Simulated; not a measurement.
HfGeS: course of a relaxation

All numbers below come from an electronic-structure code, DFT PBEsol, scalar-relativistic, plane waves, PAW. (420 eV cutoff, 10×10×6 k-mesh, Gaussian smearing of 0.10 eV, no spin polarisation)

What was changed: equal strain along all axes, cell held, atoms relaxed: +3.0 %.

Spin–orbit coupling is left out, which can shift energies with elements as heavy as these.

Command:

```bash
dft run input.yaml --threads 1 --pin off --max-ram 2560MiB --backend cpu --events-out ev --progress --plain --runs-dir out
```

Input:

```yaml
crystal:
  lattice:
    - [3.6923524999, 0.0, 0.0]
    - [0.0, 3.6923524999, 0.0]
    - [0.0, 0.0, 8.1358184947]
  atoms:
    - { symbol: Hf, position: [0.0, 0.5, 0.2743589148] }
    - { symbol: Hf, position: [0.5, 0.0, 0.7256410852] }
    - { symbol: Ge, position: [0.0, 0.0, 0.0] }
    - { symbol: Ge, position: [0.5, 0.5, 0.0] }
    - { symbol: S, position: [0.0, 0.5, 0.6195137355] }
    - { symbol: S, position: [0.5, 0.0, 0.3804862645] }
basis:
  ecutwfc: 420
kpoints:
  mp_grid: { grid: [10, 10, 6] }
hamiltonian:
  xc: pbesol
scf:
  occupations: { method: gaussian, width: 0.1 }
output:
  forces: true
  stress: true
  eigenvalues: true
relax:
  adjacent_minimum: "off"
  f_tol: 0.008
  max_steps: 40
```

F is the free energy.

Steps:

| step | F − F(1) (eV) | largest force component (eV/Å) |
| --- | --- | --- |
| 1 | 0.0000 | 0.047 |
| 2 | 0.0000 | 0.049 |
| 3 | -0.0003 | 0.002 |
| 4 | -0.0003 | 0.002 |

Relaxed structure:

```xyz
6
Lattice="3.6924 0.0000 0.0000 0.0000 3.6924 0.0000 0.0000 0.0000 8.1358" Properties=species:S:1:pos:R:3 pbc="T T T"
Hf    0.0000    1.8462    2.2269
Hf    1.8462    0.0000    5.9089
Ge    0.0000    0.0000    0.0000
Ge    1.8462    1.8462    0.0000
S     0.0000    1.8462    5.0439
S     1.8462    0.0000    3.0919
```

Symmetry: P4/nmm, No. 129, tetragonal system. The conventional cell has a = 3.692 Å, b = 3.692 Å, c = 8.136 Å, α = 90.00°, β = 90.00°, γ = 90.00°. Hf (site symmetry 4mm) has 5 S at 2.75 to 2.82 Å and 4 Ge at 2.89 Å as nearest neighbours. Ge (site symmetry -4m2) is surrounded by 4 Ge at 2.61 Å and 4 Hf at 2.89 Å. Around S (site symmetry 4mm) lie 5 Hf at 2.75 to 2.82 Å.

The run converged. It took 120 s on 1 thread of Arm Neoverse V1, on a shared host, peak memory 0.64 GiB.